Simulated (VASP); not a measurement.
The system is MnRh.

```
Rh Mn
1.0
     3.04400    0.00000    0.00000
     0.00000    3.04400    0.00000
     0.00000    0.00000    3.04400
Rh Mn
1 1
Direct
  0.50000 0.50000 0.50000
  0.00000 0.00000 0.00000
```

| Item | Value |
| --- | --- |
| Program | VASP 6.6.1 |
| Task | single point |
| Functional | PBE |
| Potentials or basis | VASP PAW PBE potentials, release 64 (Rh, Mn) |
| Cutoff | 900 eV |
| k mesh | 18 × 18 × 18 |
| Occupations | gaussian, width 0.1 eV |
| Spin | collinear spin, ferromagnetic start |
| Starting moments | [0.6, 4.0] μB |

On this cell: pressure -2.5 GPa; largest force zero by symmetry; net moment 4.10 μB per cell; site moments Rh +0.49; Mn +3.48 μB; band gap on the k mesh none (metal or under the smearing width).

The same run follows on a disturbed copy (grid = ENCUT=900 k=18x18x18 ISMEAR=0 SIGMA=0.1 PREC=Accurate EDIFF=1e-08 LREAL=False ADDGRID=False LASPH=True; atoms moved at random, drawn with an rms of 0.1 Å):

```
CELL_PARAMETERS angstrom
3.04400 0.00000 0.00000
0.00000 3.04400 0.00000
0.00000 0.00000 3.04400
ATOMIC_POSITIONS crystal
Rh 0.50665 0.52938 0.49575
Mn 0.02626 0.00249 0.00740
```

What does the disturbed cell give?

The energy (extrapolated to zero smearing) moves by +17.0 meV/atom; pressure -1.8 GPa; largest force 0.636 eV/Å; net moment 4.10 μB per cell; site moments Rh +0.49; Mn +3.47 μB; band gap on the k mesh none (metal or under the smearing width).

Forces in eV/Å, atoms in the order of the input:
```
Rh   0.355 -0.483  0.212
Mn  -0.355  0.483 -0.212
```

Stress tensor (GPa, compression positive):
```
-1.81 -0.42  0.19
-0.42 -1.99 -0.25
 0.19 -0.25 -1.68
```

Of two timed runs behind this (PBE single point; inputs of 2 atoms), the shorter took 5.4 min of wall time and the longer 52 min, on one MPI rank of Intel Xeon Platinum 8488C (Sapphire Rapids). Launch command: `mpirun -np 1 vasp_std > vasp.out`. The hosts were shared, so the times are rough.
